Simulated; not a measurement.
## All-electron card of Li

```xyz
2
Lattice="3.0148 0.0000 0.0000 -1.5074 2.6109 0.0000 0.0000 0.0000 5.1083" Properties=species:S:1:pos:R:3 pbc="T T T"
Li    0.0000    1.7406    1.2771
Li    1.5074    0.8703    3.8312
```

Atom numbers follow the list: Li1, Li2.

Structure from Materials Project entry mp-10173 (possibly hypothetical), not relaxed further.

These are results of DFT, r2SCAN, all-electron LAPW, scalar-relativistic, not measurements.

Settings: a Γ-centred 14×14×7 k mesh, Fermi–Dirac smearing of 0.05 eV, basis error target 1 meV/atom, no spin polarisation.

```json
{
 "Stress xx, yy, zz (compression positive)": "1.00, 1.00, -0.21 GPa",
 "Volume per atom": "20.10 Å³"
}
```

Question: Density of states at the Fermi level (0.2 eV bin): what does the calculation give?

Answer: 0.96 states/eV per cell.

Question: Give the computed value. Band gap.

Answer: none: bands cross the Fermi level, a metal.

Question: Pressure at this cell: what does the calculation give?

Answer: 0.60 GPa.

Time and hardware: the run behind this (2 atoms in its input) took 1.9 s on one thread of Intel Xeon 6975P-C (Granite Rapids), with a peak memory of 0.25 GiB. The host was shared with other jobs. The program was a development build.
